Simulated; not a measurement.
A surface is cut from this relaxed crystal of ZrO$_{2}$:

```xyz
3
Lattice="0.0000 2.5447 2.5447 2.5447 0.0000 2.5447 2.5447 2.5447 0.0000" Properties=species:S:1:pos:R:3 pbc="T T T"
Zr    0.0000    0.0000    0.0000
O     1.2724    1.2724    1.2724
O     3.8171    3.8171    3.8171
```

Miller indices refer to the conventional cell of Fm-3m (No. 225), a = 5.089 Å, b = 5.089 Å, c = 5.089 Å, α = 90.00°, β = 90.00°, γ = 90.00°. The bulk's gap is 3.89 eV.

The (110) slab of 7 planes, 10.8 Å thick with 15 Å of vacuum as cut; outer planes ZrO2 (top) and ZrO2 (bottom).

Computed with an electronic-structure code, DFT r2SCAN, scalar-relativistic, plane waves, PAW. Plane waves to 500 eV, a k mesh through Γ of 7×5×1 on the computed 21-atom cell and Gaussian smearing (0.05 eV); no spin polarisation. The cell repeats along c with a dipole correction in the vacuum.

With the atoms at the bulk's places:

```
Surface energy (mean of both faces)                : 2.20 J/m²
Gap of the slab on the mesh                        : 2.14 eV
Bulk valence band top under the vacuum level       : 4.69 eV
Bulk conduction band bottom under the vacuum level : 0.80 eV
```

Task: What changes when all atoms relax within this surface cell and its symmetry?

Result: The energy falls by 0.654 J/m² a face, and the largest move is 0.22 Å.

| Quantity | Value |
| --- | --- |
| Surface energy (mean of both faces) | 1.55 J/m² |
| Gap of the slab on the mesh | 3.38 eV |
| Bulk valence band top under the vacuum level | 5.91 eV |
| Bulk conduction band bottom under the vacuum level | 2.02 eV |

```tsv
plane (bottom to top)	atoms	spacing to next, bulk (Å)	relaxed (Å)	change (%)	rumpling (Å)
1	ZrO2	1.799	1.679	-6.7	0.252
2	ZrO2	1.799	1.882	+4.6	0.182
3	ZrO2	1.799	1.781	-1.0	0.064
4	ZrO2	1.799	1.781	-1.0	0.000
5	ZrO2	1.799	1.882	+4.6	0.064
6	ZrO2	1.799	1.679	-6.7	0.182
7	ZrO2				0.252
```

The gap is read on a mesh, which can miss the band edges, so it can be too wide.

The reference crystal is the fluorite-type form of ZrO2, which isn't its usual structure.

Wall times, where recorded: r2SCAN cell relaxation (3 atoms), 12 s on one thread of Arm Neoverse V1; r2SCAN single point (21 atoms), 46 s on 2 threads of Intel Xeon 6975P-C (Granite Rapids); r2SCAN relaxation (21 atoms), 3.5 min on 2 threads of Intel Xeon 6975P-C (Granite Rapids). Launch command of the longest: `dft run input.yaml --threads 2 --pin off --max-ram 5120MiB --backend cpu --events-out ev --progress --plain --runs-dir out`. This isn't a like-for-like benchmark. The hosts were shared with other jobs. The program was a development build.
